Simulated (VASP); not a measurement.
Here is a VASP 6.6.1 calculation.

INCAR

```
PREC = Accurate
ENCUT = 520
EDIFF = 1E-6
ISMEAR = -1
SIGMA = 0.1
LREAL = False
LASPH = True
NELM = 100
ALGO = Fast
ISIF = 2
LWAVE = False
LCHARG = False
GGA = B5
ALDAX = 1.0
AGGAX = 1.0
AGGAC = 1.0
ALDAC = 0.0
NBANDS = 35
```

The input KPOINTS:

```
regular mesh
0
Gamma
  9 9 2
```

Contents of POSCAR:

```
MoSe2
1.0
    3.3210600000      0.0000000000      0.0000000000
   -1.6605300000      2.8761200000      0.0000000000
    0.0000000000      0.0000000000     22.8938100000
Mo Se
2 4
Direct
    0.6666666667      0.3333333333      0.1480400000
    0.3333333333      0.6666666667      0.8519600000
    0.3333333333      0.6666666667      0.2202400000
    0.6666666667      0.3333333333      0.9242400000
    0.3333333333      0.6666666667      0.0757600000
    0.6666666667      0.3333333333      0.7797600000
```

Potentials or basis: VASP PAW PBE potentials, release 64 (Mo_sv, Se).

Launch:

```console
$ cat potpaw_PBE.64/Mo_sv/POTCAR potpaw_PBE.64/Se/POTCAR > POTCAR
$ mpirun -np 1 vasp_std > vasp.out
```

Task: What does it give for the band gap on the k mesh?

Result: 1.26 eV, indirect (least direct gap 1.40 eV).

Task: Estimate the largest force.

Result: 0.818 eV/Å.

Forces on the atoms (eV/Å):
```
Mo   0.000  0.000 -0.001
Mo   0.000  0.000  0.001
Se   0.000  0.000  0.818
Se   0.000  0.000  0.679
Se   0.000  0.000 -0.679
Se   0.000  0.000 -0.818
```

Caveat: the PAW data sets were made with another functional, which shifts forces and pressure a little. A hybrid or GW would open this gap; BLYP tends to underestimate it.

The BLYP single point behind this (6 atoms in its input) took 8.2 min of wall time on one MPI rank of AMD EPYC 7R13 (Zen 3). The host was shared with other jobs.
